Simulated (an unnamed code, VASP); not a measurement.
# Ga37N35 (Ga_N): VASP beside the unnamed code, part 2 of 2

One calculation is typed for both programs; each brings its own data sets. How far apart do they land? Of the first pair: The structure shown is the start of the unnamed-code relaxation below; VASP solves that cell, so the two are compared at the walk's first step.

VASP 6.6.1 and the unnamed code.

So far. Step 3 (VASP: single point, r2SCAN, start cell, pair 1): The run ends at a pressure of 12.62 GPa, with forces up to 9.9 eV/Å.

**4. Side by side**

Known differences besides the potentials themselves: VASP keeps PBE cores, the unnamed code makes them for the functional; fixed occupations in the unnamed code, narrow Gaussian smearing in VASP; the cutoff is 500 eV in the unnamed code and 580 eV in VASP (PREC = Accurate, projectors in real space). Total energies have different zeros and are not compared.

Forces on 7 of the 72 atoms, those with the largest forces and the largest differences (eV/Å; atoms numbered as in POSCAR):

```
atom         unnamed x, y, z            VASP x, y, z
 Ga5     1.492, 0.595, 1.031     1.530, 0.601, 1.030
Ga14   -0.036, -4.479, 2.468   -0.039, -4.639, 2.551
Ga17   -0.379, 0.013, -6.359   -0.370, 0.004, -6.684
Ga18    -5.980, 3.032, 1.980    -6.301, 3.198, 2.113
Ga19  -1.711, -2.072, -0.583  -1.953, -2.370, -0.690
Ga31     7.423, 4.157, 3.503     7.980, 4.472, 3.758
 N54  -1.232, -0.349, -1.695  -1.247, -0.376, -1.701
```

The forces differ by 67 meV/Å r.m.s., which is 5.4 % of the r.m.s. force of 1.246 eV/Å (both taken over all components). The cell carries a charge of -2 e against a uniform background, so its pressure also hangs on how the neutralising background is counted, and in a defect's cell a gap may be the spacing between its levels.

**5. The unnamed code: relaxation, r2SCAN**

This run makes the geometry at which the two programs are then compared.

The structure compared here is the end of the unnamed-code relaxation.

This is the run of step 2 again, met here at its other cell.

**6. VASP: single point, r2SCAN, relaxed atoms in a fixed cell, pair 2**

The same cell, functional and mesh now go to VASP, with its own data sets.

File INCAR:

```
SYSTEM = Ga37N35
PREC = Accurate
ENCUT = 580
EDIFF = 1E-06
NELM = 120
ISMEAR = 0
SIGMA = 0.01
LREAL = Auto
ALGO = Normal
METAGGA = R2SCAN
LASPH = .TRUE.
NELECT = 658
NBANDS = 384
LORBIT = 11
LWAVE = .FALSE.
LCHARG = .FALSE.
ISIF = 2
ISYM = 0
GGA_COMPAT = .FALSE.
EFERMI = MIDGAP
LMIXTAU = .TRUE.
NCORE = 2
```

File POSCAR:

```
Ga37N35
1.0
    9.5492592239     -0.0000000087      0.0000000000
   -4.7746296045      8.2699010796      0.0000000000
    0.0000000000      0.0000000000     10.3671611200
Ga N
37 35
Direct
    0.2262900000      0.1126000000      0.2510800000
    0.1140500000      0.2236000000      0.4980900000
    0.2180500000      0.1082000000      0.7519700000
    0.1095200000      0.2215000000      0.0027700000
    0.2261900000      0.4460900000      0.2508700000
    0.1104900000      0.5561300000      0.5005800000
    0.2179300000      0.4421600000      0.7521100000
    0.1102500000      0.5551200000      0.0029300000
    0.2218500000      0.7772100000      0.2509300000
    0.1105500000      0.8884000000      0.5003800000
    0.2218300000      0.7771500000      0.7515300000
    0.1103700000      0.8887600000      0.0030000000
    0.5531500000      0.1119900000      0.2507200000
    0.4344800000      0.2019300000      0.5090400000
    0.5570100000      0.1081400000      0.7521200000
    0.4425000000      0.2194500000      0.9896200000
    0.5559200000      0.4436100000      0.2236200000
    0.4329700000      0.5661000000      0.5087900000
    0.5539500000      0.4446100000      0.4329700000
    0.5551200000      0.4437800000      0.7368800000
    0.4424600000      0.5566900000      0.9897600000
    0.5530700000      0.7730400000      0.2508500000
    0.4428600000      0.8884900000      0.5005800000
    0.5568500000      0.7810000000      0.7520200000
    0.4439300000      0.8887100000      0.0029300000
    0.8888400000      0.1102700000      0.2534800000
    0.7758600000      0.2231000000      0.4979000000
    0.8886500000      0.1103800000      0.7491400000
    0.7776600000      0.2213500000      0.0027700000
    0.8871000000      0.4458900000      0.2506600000
    0.7969500000      0.5644100000      0.5086600000
    0.8907600000      0.4420300000      0.7520000000
    0.7796900000      0.5565900000      0.9895100000
    0.8866500000      0.7729400000      0.2509500000
    0.7754900000      0.8849800000      0.4980600000
    0.8907800000      0.7808900000      0.7518800000
    0.7776000000      0.8895300000      0.0027000000
    0.2141500000      0.1023800000      0.4382300000
    0.1111300000      0.2217700000      0.1903300000
    0.2165900000      0.1088000000      0.9383400000
    0.1105000000      0.2214500000      0.6879300000
    0.2127000000      0.4448500000      0.4380200000
    0.1110800000      0.5550800000      0.1893900000
    0.2164900000      0.4412900000      0.9384800000
    0.1111500000      0.5558600000      0.6892200000
    0.2213800000      0.7775800000      0.4395400000
    0.1108700000      0.8883200000      0.1894500000
    0.2215400000      0.7774900000      0.9396800000
    0.1112400000      0.8877500000      0.6891700000
    0.5543000000      0.1019500000      0.4379200000
    0.4396300000      0.2120500000      0.1733600000
    0.5578600000      0.1088200000      0.9384500000
    0.4390600000      0.2112000000      0.6998700000
    0.4398100000      0.5594200000      0.1735400000
    0.5547900000      0.4442700000      0.9314000000
    0.4389100000      0.5599600000      0.6997500000
    0.5542500000      0.7863300000      0.4380000000
    0.4439700000      0.8880400000      0.1893900000
    0.5577700000      0.7825500000      0.9383400000
    0.4431100000      0.8877200000      0.6892300000
    0.8885700000      0.1104600000      0.4405100000
    0.7775300000      0.2214500000      0.1903900000
    0.8882800000      0.1107800000      0.9388100000
    0.7777300000      0.2213000000      0.6877400000
    0.8970200000      0.4446400000      0.4378700000
    0.7872600000      0.5595800000      0.1731900000
    0.8901600000      0.4411400000      0.9383500000
    0.7875900000      0.5598600000      0.6995700000
    0.8965500000      0.7847600000      0.4381300000
    0.7773800000      0.8879800000      0.1902500000
    0.8902700000      0.7824600000      0.9382500000
    0.7775300000      0.8884600000      0.6878900000
```

File KPOINTS:

```
Points of the shifted mesh
1
Reciprocal
 0.2500000000  0.2500000000  0.2500000000 1
```

Potentials, in the order of the species: Ga_d and N (PBE family, release 64).

Started as:

```console
$ mpirun -np 8 vasp_std
```

Numbers of over 12 decimals in the logs are rounded to 6 here.

Output:

```text
[banner, memory and clock lines left out]
running    8 mpi-ranks, on    1 nodes
[...]
[... a notice as in an earlier step ...]

 LDA part: xc-table for (None), standard interpolation
 POSCAR, INCAR and KPOINTS ok, starting setup
[...]
entering main loop
       N       E                     dE             d eps       ncg     rms          rms(c)
DAV:   1     0.135004881773E+05    0.13500E+05   -0.24766E+05   768   0.356E+03
DAV:   2     0.272344215667E+04   -0.10777E+05   -0.10309E+05   768   0.102E+03
DAV:   3    -0.394750410208E+03   -0.31182E+04   -0.29327E+04   888   0.356E+02
DAV:   4    -0.877865338112E+03   -0.48311E+03   -0.46536E+03   832   0.137E+02
DAV:   5    -0.947507658779E+03   -0.69642E+02   -0.68942E+02  1296   0.499E+01BRMIX: very serious problems
 the old and the new charge density differ
 old charge density:   656.00000 new  658.00001
    0.433E+01
DAV:   6    -0.826027897268E+03    0.12148E+03   -0.23202E+02  1232   0.587E+01    0.140E+01
DAV:   7    -0.774047664565E+03    0.51980E+02   -0.52177E+01   888   0.198E+01    0.999E+00
DAV:   8    -0.809284137009E+03   -0.35236E+02   -0.25289E+01   864   0.348E+01    0.476E+00
DAV:   9    -0.773840131022E+03    0.35444E+02   -0.12153E+01   896   0.154E+01    0.438E+00
[...]
DAV:  24    -0.770729750601E+03   -0.28564E-03   -0.22894E-04   816   0.391E-02    0.118E-02
DAV:  25    -0.770729745095E+03    0.55065E-05   -0.43450E-05   968   0.212E-02    0.115E-02
DAV:  26    -0.770729744252E+03    0.84273E-06   -0.28779E-06   608   0.666E-03
   1 F= -.77072974E+03 E0= -.77072974E+03  d E =0.000000E+00
```

Parts of OUTCAR (step 6):

```text
 POSITION                                       TOTAL-FORCE (eV/Angst)
 -----------------------------------------------------------------------------------
      1.62328      0.93119      2.60299        -0.005854      0.004978      0.007423
      0.02149      1.84915      5.16378        -0.005354      0.007481     -0.000055
      1.56560      0.89480      7.79579         0.000673     -0.005761      0.004166
     -0.01175      1.83178      0.02872         0.001741     -0.002616      0.008107
      0.03003      3.68912      2.60081         0.009582     -0.005981      0.005684
     -1.60022      4.59914      5.18959         0.005922      0.010494      0.013320
     -0.03008      3.65662      7.79725        -0.003509      0.009158      0.006396
     -1.59769      4.59079      0.03038         0.014583      0.014190      0.006994
     -1.59239      6.42745      2.60143        -0.003771     -0.000794     -0.003088
     -3.18611      7.34698      5.18752         0.009243     -0.004605      0.010770
     -1.59229      6.42695      7.79123        -0.008096     -0.003683      0.008902
     -3.18955      7.34996      0.03110         0.007084     -0.002011      0.006314
      4.74746      0.92615      2.59925        -0.002866      0.004447     -0.000092
      3.18482      1.66994      5.27730        -0.010706      0.053150     -0.019393
[...]
-----------------------------------------------------------------------------------
    total drift:                                0.016899     -0.020767      0.094581

  FREE ENERGIE OF THE ION-ELECTRON SYSTEM (eV)
  ---------------------------------------------------
  free  energy   TOTEN  =      -770.7297442522 eV

  energy  without entropy=     -770.7297442522  energy(sigma->0) =     -770.72974425

[... 1 part as in an earlier step ...]
```

The run ends at a pressure of 10.27 GPa, with forces up to 0.065 eV/Å.

**7. Comparison**

The two programs side by side:

```
              quantity  unnamed  VASP  difference
gap on the k mesh (eV)   1.829  1.806      +0.024
```

A gap on the mesh is an upper bound, since the band edges may lie between its points. The cell carries a charge of -2 e against a uniform background, so its pressure also hangs on how the neutralising background is counted, and in a defect's cell a gap may be the spacing between its levels.

**8. What came out**

```yaml
r_m_s_force_difference_single_point_r2scan_start_cell_pair_1: 5.4 % of the r.m.s. force
difference_in_gap_on_the_k_mesh_single_point_r2scan_relaxed_atoms_in_a_fixed_cell_pair_2: 0.024 eV
```

The r.m.s. force difference is 5.4 % of the r.m.s. force (single point, r2SCAN, start cell, pair 1), beyond the 3 % picked in this series as the mark of a large difference. What causes the difference of the single point, r2SCAN, start cell, pair 1 pair stays open here. Such differences can come from data sets, numerical settings and the points named under the comparisons, not from the functional's error against experiment.

[Lines on the potential files, build, host, timing and source positions are cut from VASP's logs without a mark.]

[Logs are printed without paths, hosts, clocks, repeated set-up lines and the standing remarks that a program may print on its own settings, such as how far it seeks lower states.]

[Hosts, paths, dates, database ids (printed as entryN), source tags and the programs' standing remarks are cut or masked in the printed files.]

[VASP runs that did not converge can be left out without a line of their own.]
